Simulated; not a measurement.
Crystal: LaGe3Rh.

```
CELL_PARAMETERS angstrom
-2.21609 2.21609 5.05065
2.21609 -2.21609 5.05065
2.21609 2.21609 -5.05065
ATOMIC_POSITIONS crystal
La 0.57868 0.57868 0.00000
Rh 0.23888 0.23888 0.00000
Ge 0.00038 0.00038 0.00000
Ge 0.84193 0.34193 0.50000
Ge 0.34193 0.84193 0.50000
```

The cell is a database's computed one.

Base run:

```yaml
Program: an electronic-structure code
Functional: RPBE
Potentials_or_basis: built-in PAW
Cutoff: "420 eV (not typed: the program's choice for these potentials)"
k_mesh: 9 × 9 × 9
Occupations: fermi-dirac, width 0.05 eV
Spin: no spin polarisation
```

Its results: band gap on the k mesh none (metal or under the smearing width); pressure 4.3 GPa; largest force 0.101 eV/Å.

Task: The run is repeated on the same cell with these changes: functional from RPBE to revPBE. What comes out?

Result: Band gap on the k mesh none (metal or under the smearing width); pressure 3.6 GPa; largest force 0.090 eV/Å.

Caveats: spin-orbit coupling is left out, which moves the levels of the heavy elements; the PAW data sets come from PBE, with cores solved anew for the run's functional, which leaves a small shift of forces and pressure.

Wall times with 5 atoms in the input: RPBE band structure, 17 s; revPBE band structure, 21 s. They ran on 2 threads of Intel Xeon 6975P-C (Granite Rapids). The times give a sense of scale, and aren't a controlled comparison. The hosts were shared, and the program was a development build.
